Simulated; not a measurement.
Runs of the program on H. Symmetry: P4/mmm, No. 123, tetragonal system. The conventional cell has a = 2.650 Å, b = 2.650 Å, c = 0.980 Å, α = 90.00°, β = 90.00°, γ = 90.00°. H (site symmetry 4/mmm) has 2 H at 0.98 Å as nearest neighbours.

| task | level | cell | gap on the mesh (eV) | pressure (GPa) | relaxed volume (Å³/atom) |
| --- | --- | --- | --- | --- | --- |
| relaxation of cell and atoms | PBEsol | relaxed | 1.97 | 0.0 | (c) |
| single point | PBE | strained by -4 % | none | 2.2 | - |
| relaxation of cell and atoms | PBE | relaxed | 2.29 | 0.0 | 11.49 |
| relaxation of cell and atoms | PBEsol+D3(BJ) | relaxed | - | 0.0 | (a) |
| single point | PBE | strained by +2 % | - | (b) | - |

Alike in all rows: potentials or basis built-in PAW; no spin polarisation; k mesh 10 × 10 × 26; cutoff (eV) 420; smearing fermi-dirac 0.05 eV.

**Question.** Estimate the missing entries.

**Answer.** (a) 7.74; (b) 1.7; (c) 10.26.

Caveats: the plane-wave basis is chosen anew once the cell has moved, so the energies of steps on either side of that aren't comparable (some runs); the volume moved by over 15 % (some runs).

A k mesh can miss the band edges.

A gap of «none» marks a metal or a gap under the smearing width.

Wall times: PBE single point (2 runs), 0.8 s each; PBEsol+D3(BJ) cell relaxation, 5.2 s; PBEsol cell relaxation, 9 s; PBE cell relaxation, 11 s. They ran on 2 threads of Arm Neoverse V2. The times give a sense of scale, and aren't a controlled comparison. The hosts were shared, and the program was a development build.
